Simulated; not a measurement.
# LaC2 (I4/mmm): reference runs

Reference runs on LaC2: the cell as given and a disturbed copy.

Program: an electronic-structure code. These are calculated values, not measurements. Logs are shortened: lines on timing, memory, paths and dates and some standing lists are left out, and cuts for length are marked.

### 1 The crystal as given

Symmetry: I4/mmm, No. 139, tetragonal system. Conventional cell: a = 3.934 Å, b = 3.934 Å, c = 6.572 Å, α = 90.00°, β = 90.00°, γ = 90.00°. La (site symmetry 4/mmm) has 10 C at 2.65 to 2.85 Å as nearest neighbours. C (site symmetry 4mm) has 1 C at 1.27 Å as nearest neighbours.

### 2 Single point, PBE

input.yaml reads:

```yaml
crystal:
  lattice:
    - [-1.967, 1.967, 3.286]
    - [1.967, -1.967, 3.286]
    - [1.967, 1.967, -3.286]
  atoms:
    - { symbol: La, position: [0.0, 0.0, 0.0] }
    - { symbol: C, position: [0.597, 0.597, 0.0] }
    - { symbol: C, position: [0.403, 0.403, 0.0] }
hamiltonian:
  xc: pbe
  pseudopotentials: { kind: paw }
kpoints:
  mp_grid: { grid: [10, 10, 10] }
scf:
  occupations: { method: fermi_dirac, width: 0.05 }
output:
  forces: true
  stress: true
  eigenvalues: true
```

Potentials or basis: built-in PAW.

On the command line:

```bash
> dft run input.yaml --threads 2 --pin off --max-ram 5120MiB --backend cpu --events-out ev --progress --plain --runs-dir out
```

The program printed:

```text
Warning: RAYON_NUM_THREADS=2 ignored (pool sized by the plan → 2); use --threads N
Engine: dft, x86_64-unknown-linux-gnu
Pseudopotentials: kind: paw
Pseudopotential: La, paw, valence charge 11, recommended cutoff 420 eV (normal), La.paw
Pseudopotential: C, paw, valence charge 4, recommended cutoff 420 eV (normal), C.paw
Functional definition: PBE
  parameter kappa = 0.804
  parameter beta = 0.06672455060314922
  exchange = pbe_x(kappa = kappa, mu = beta*pi^2/3)
  correlation = pbe_c(beta = beta)
Crystal: 3 atoms, lattice volume = 50.855 Å³
Basis set: ecut = 420 eV, 1007 PW (Γ), exchange–correlation on 60×60×60 points (8 copies of the dense FFT grid, shifted against one another)
Bands: 14, of which v1, the nominal top of the filled ones, is band 10 counted from 1 (9 counted from 0)
Symmetry: 16 space group operations
Space group: I4/mmm (ITA 139), of the structure as read, at distance tolerance 3.7e-5 Å
k-points: 102 of 1000
Non-local potential: La, projectors of the file, l = 0: 3, l = 1: 2, l = 2: 2, l = 3: 3
Non-local potential: C, projectors of the file, l = 0: 2, l = 1: 2, l = 2: 1
PAW form: soft (Blöchl's): semilocal exchange-correlation on the pseudo side does not see the compensation charge
PAW one-centre angular grid: La, 590 points (default); XC on 64 Gauss nodes
PAW one-centre angular grid: C, 110 points (default); XC on 64 Gauss nodes
Initial density: superposition of atomic densities (neutral atoms: chi_scale 0, normalization atom), corrected by the library's trained network
Initial wavefunctions: pseudopotential atomic-orbital guess
Functional: x = pbe(κ = 0.804, μ = 0.2195149727645171), c = pbe(β = 0.06672455060314922)
SCF iter   1: F=—  HF=-6752.455885 eV  |F-HF|=—  |Δ(HF+E_count)|=         —  Δρ=2.63e-3  dr2=6.17e-3  ethr=1.77e-3  ⟨swp⟩=4.3  Hψ=6770  notcnv=0
preconditioner: auto → Kerker (q_TF=auto, 2.315 Å⁻¹)  [metal: Δε(μ)=0.012 eV  Ē_g=11.378 eV  σ=0.050 eV  W_gap=0.06  n_scr=14 (ndim 8)  ℏωp=21.5 eV  f_vac=0.000  D(μ)=1.27/eV (n_scr^D=10)]
SCF iter   2: F=—  HF=-6752.456202 eV  |F-HF|=—  |Δ(HF+E_count)|=   3.17e-4  Δρ=1.26e-3  dr2=1.18e-3  ethr=3.25e-5  ⟨swp⟩=2.6  Hψ=3440  notcnv=0
SCF iter   3: F=—  HF=-6752.456875 eV  |F-HF|=—  |Δ(HF+E_count)|=   6.73e-4  Δρ=4.63e-4  dr2=1.23e-4  ethr=6.23e-6  ⟨swp⟩=2.0  Hψ=2073  notcnv=0
SCF iter   4: F=—  HF=-6752.456907 eV  |F-HF|=—  |Δ(HF+E_count)|=   3.21e-5  Δρ=8.69e-5  dr2=4.42e-6  ethr=6.49e-7  ⟨swp⟩=2.4  Hψ=2304  notcnv=0
SCF iter   5: F=—  HF=-6752.456908 eV  |F-HF|=—  |Δ(HF+E_count)|=   9.12e-7  Δρ=2.57e-5  dr2=4.43e-7  ethr=2.33e-8  ⟨swp⟩=2.4  Hψ=2195  notcnv=0
SCF iter   6: F=-6752.456908 eV  HF=-6752.456908 eV  |F-HF|=1.06e-8  |Δ(HF+E_count)|=   1.91e-7  Δρ=6.32e-6  dr2=2.36e-8  ethr=5.26e-10  ⟨swp⟩=6.3  Hψ=7037  notcnv=0
SCF 1 converged in 6 iterations: F = -6752.456908 eV  dr2 = 2.36e-8
SCF converged after 6 iterations
Free energy (F): -6752.456908 eV
Harris-Foulkes:  -6752.456908 eV  (|F-HF|=1.06e-8)
Internal energy: -6752.446896 eV  (E = F + TS)
E sigma→0 (E₀):  -6752.451902 eV
Entropy (-TS):   -0.010012 eV (-3.337 meV/atom)
Fermi energy:    10.493202 eV
--- Per-component energies (eV) ---
  E_band       = -27.944298
  E_kinetic    = 366.333935
  E_local      = -515.271789  (includes V_loc(G=0)·N_el)
  E_nonlocal   = 152.038525
  E_hartree    = 155.464138
  E_xc         = -234.566304
  E_vxc        = -265.276332  (∫ρ·V_xc dr)
  E_paw        = -5614.695146  (= ΣΔE_a)
  E_vpaw       = -76.695914  (= ΣTr[D̂ρ^β])
  E_aug_tail   = 0.000013  (compensation charges beyond the density's cutoff)
  E_ewald      = -1061.750269
  E_smearing   = -0.010012  (= −TS)
  E_closure    = 0.000000  (closes the sum)
  Σ components = -6752.456908   (vs F -6752.456908, Δ=0.00e0)
--- Forces (eV/Å), atoms counted from 1 ---
  atom   1  La     0.00000000     0.00000000     0.00000000
  atom   2  C     -0.00000000    -0.00000000     1.25621060
  atom   3  C      0.00000000     0.00000000    -1.25621060
  max |Σ_I F_I| component: 1.39e-17 eV/Å
--- Stress (GPa, compression-positive) ---
        0.904503      -0.000000       0.000000
       -0.000000       0.904503      -0.000000
        0.000000       0.000000       4.912326
  P = ⅓ Tr σ = 2.2404 GPa (22.404 kbar)
--- Band table (eV; the first three rows and the last of 102) ---
  k-point 0: bands = ["-22.0582", "-5.5909", "-5.5909", "-5.4389", "-4.4165", "5.5069", "5.6504", "7.1744", "7.1744", "10.4332", "10.4332", "11.0334", "12.3104", "12.9067"]
  k-point 1: bands = ["-22.0466", "-5.9159", "-5.6363", "-5.4588", "-4.0396", "5.4277", "5.6642", "6.7173", "7.1323", "10.0910", "10.8337", "11.3857", "12.4761", "12.8827"]
  k-point 2: bands = ["-22.0166", "-6.3154", "-5.7533", "-5.5117", "-3.6201", "5.3053", "5.5525", "6.3783", "7.0943", "9.4317", "11.7279", "12.0934", "12.7055", "12.7398"]
  k-point 101: bands = ["-21.9971", "-6.1523", "-5.7475", "-5.7475", "-4.3377", "5.0223", "7.0015", "7.0015", "7.7317", "9.7880", "12.7045", "12.7208", "12.7574", "12.7574"]
```

Run time: 1.9 s. Hardware: 2 threads of AMD EPYC 7B13 (Zen 3), shared host; peak memory 0.43 GiB.

Results:

```
Free energy            : -6752.4569 eV
Pressure               : 2.2 GPa
Largest force          : 1.256 eV/Å
Band gap on the k mesh : none (metal or under the smearing width)
```

Forces in eV/Å, atoms in the order of the input:
```
La   0.000  0.000  0.000
C    0.000  0.000  1.256
C    0.000  0.000 -1.256
```

Caveat: forces of over 1 eV/Å show positions far from the minimum, so gaps and moduli don't describe the material at rest. Spin-orbit coupling is left out, which matters for the levels of La.

### 3 Single point, PBE (atoms moved at random, drawn with an rms of 0.05 Å)

input.yaml: that of step 2 with these lines changed.

```diff
@@ -6,5 +6,5 @@
   atoms:
-    - { symbol: La, position: [0.0, 0.0, 0.0] }
-    - { symbol: C, position: [0.597, 0.597, 0.0] }
-    - { symbol: C, position: [0.403, 0.403, 0.0] }
+    - { symbol: La, position: [-0.011393, -0.000635, -0.009376] }
+    - { symbol: C, position: [0.585443, 0.599406, -0.004367] }
+    - { symbol: C, position: [0.399761, 0.393778, -0.004017] }
 hamiltonian:
```

Potentials or basis: built-in PAW.

On the command line:

```bash
> dft run input.yaml --threads 2 --pin off --max-ram 5120MiB --backend cpu --events-out ev --progress --plain --runs-dir out
```

The program printed:

```text
Warning: RAYON_NUM_THREADS=2 ignored (pool sized by the plan → 2); use --threads N
[... 9 set-up lines as earlier in the session ...]
Crystal: 3 atoms, lattice volume = 50.855 Å³
Basis set: ecut = 420 eV, 1007 PW (Γ), exchange–correlation on 60×60×60 points (8 copies of the dense FFT grid, shifted against one another)
Bands: 14, of which v1, the nominal top of the filled ones, is band 10 counted from 1 (9 counted from 0)
Symmetry: 1 space group operations
Space group: P1 (ITA 1), of the structure as read, at distance tolerance 3.7e-5 Å
k-points: 504 of 1000 (time reversal used)
[... 8 set-up lines as earlier in the session ...]
SCF iter   1: F=—  HF=-6752.460079 eV  |F-HF|=—  |Δ(HF+E_count)|=         —  Δρ=2.59e-3  dr2=5.87e-3  ethr=1.77e-3  ⟨swp⟩=4.3  Hψ=33329  notcnv=0
preconditioner: auto → Kerker (q_TF=auto, 2.315 Å⁻¹)  [metal: Δε(μ)=0.004 eV  Ē_g=11.364 eV  σ=0.050 eV  W_gap=0.02  n_scr=14 (ndim 8)  ℏωp=21.5 eV  f_vac=0.000  D(μ)=1.26/eV (n_scr^D=10)]
SCF iter   2: F=—  HF=-6752.460350 eV  |F-HF|=—  |Δ(HF+E_count)|=   2.72e-4  Δρ=1.23e-3  dr2=1.10e-3  ethr=3.09e-5  ⟨swp⟩=2.7  Hψ=17262  notcnv=0
SCF iter   3: F=—  HF=-6752.460980 eV  |F-HF|=—  |Δ(HF+E_count)|=   6.30e-4  Δρ=4.55e-4  dr2=1.16e-4  ethr=5.78e-6  ⟨swp⟩=2.0  Hψ=10303  notcnv=0
SCF iter   4: F=—  HF=-6752.461014 eV  |F-HF|=—  |Δ(HF+E_count)|=   3.43e-5  Δρ=9.38e-5  dr2=5.24e-6  ethr=6.08e-7  ⟨swp⟩=2.5  Hψ=11336  notcnv=0
SCF iter   5: F=—  HF=-6752.461016 eV  |F-HF|=—  |Δ(HF+E_count)|=   1.40e-6  Δρ=3.87e-5  dr2=9.45e-7  ethr=2.76e-8  ⟨swp⟩=2.0  Hψ=9773  notcnv=0
SCF iter   6: F=—  HF=-6752.461016 eV  |F-HF|=—  |Δ(HF+E_count)|=   2.33e-7  Δρ=1.87e-5  dr2=2.20e-7  ethr=4.98e-9  ⟨swp⟩=2.0  Hψ=9907  notcnv=0
SCF iter   7: F=-6752.461016 eV  HF=-6752.461016 eV  |F-HF|=4.67e-9  |Δ(HF+E_count)|=   4.22e-9  Δρ=3.88e-6  dr2=8.05e-9  ethr=5.26e-10  ⟨swp⟩=5.9  Hψ=30843  notcnv=0
SCF 1 converged in 7 iterations: F = -6752.461016 eV  dr2 = 8.05e-9
SCF converged after 7 iterations
Free energy (F): -6752.461016 eV
Harris-Foulkes:  -6752.461016 eV  (|F-HF|=4.67e-9)
Internal energy: -6752.451037 eV  (E = F + TS)
E sigma→0 (E₀):  -6752.456027 eV
Entropy (-TS):   -0.009979 eV (-3.326 meV/atom)
Fermi energy:    10.470616 eV
--- Per-component energies (eV) ---
  E_band       = -27.585417
  E_kinetic    = 365.718539
  E_local      = -512.325852  (includes V_loc(G=0)·N_el)
  E_nonlocal   = 151.850402
  E_hartree    = 154.437454
  E_xc         = -234.447267
  E_vxc        = -265.125064  (∫ρ·V_xc dr)
  E_paw        = -5614.599196  (= ΣΔE_a)
  E_vpaw       = -76.577835  (= ΣTr[D̂ρ^β])
  E_aug_tail   = 0.000013  (compensation charges beyond the density's cutoff)
  E_ewald      = -1063.085131
  E_smearing   = -0.009979  (= −TS)
  E_closure    = -0.000000  (closes the sum)
  Σ components = -6752.461016   (vs F -6752.461016, Δ=0.00e0)
--- Forces (eV/Å), atoms counted from 1 ---
  atom   1  La    -0.01844239     0.13717805    -0.10064886
  atom   2  C     -0.08997028     0.03399848     0.44949833
  atom   3  C      0.10841302    -0.17117652    -0.34882794
  max |Σ_I F_I| component: 2.15e-5 eV/Å
--- Stress (GPa, compression-positive) ---
        0.979019      -0.039736       0.204189
       -0.039736       0.956859      -0.202436
        0.204189      -0.202436       1.883926
  P = ⅓ Tr σ = 1.2733 GPa (12.733 kbar)
--- Band table (eV; the first three rows and the last of 504) ---
  k-point 0: bands = ["-22.0475", "-5.5819", "-5.5794", "-5.4333", "-4.3344", "5.4670", "5.6582", "7.2320", "7.2334", "10.3853", "10.3880", "11.0525", "12.3206", "12.9182"]
  k-point 1: bands = ["-22.0359", "-5.8951", "-5.6260", "-5.4534", "-3.9673", "5.3893", "5.6758", "6.7636", "7.1908", "10.0516", "10.7865", "11.4043", "12.4834", "12.8940"]
  k-point 2: bands = ["-22.0058", "-6.2907", "-5.7430", "-5.5068", "-3.5501", "5.2685", "5.5846", "6.3948", "7.1518", "9.4016", "11.6887", "12.1100", "12.7112", "12.7532"]
  k-point 503: bands = ["-21.9862", "-6.1519", "-5.7392", "-5.7366", "-4.2512", "4.9912", "7.0507", "7.0538", "7.7520", "9.7945", "12.7110", "12.7306", "12.7678", "12.7679"]
```

Run time: 13 s. Hardware: 2 threads of AMD EPYC 7B13 (Zen 3), shared host; peak memory 0.74 GiB.

Results:

* Free energy: -6752.4610 eV
* Pressure: 1.3 GPa
* Largest force: 0.460 eV/Å
* Band gap on the k mesh: none (metal or under the smearing width)

Forces in eV/Å, atoms in the order of the input:
```
La  -0.018  0.137 -0.101
C   -0.090  0.034  0.449
C    0.108 -0.171 -0.349
```
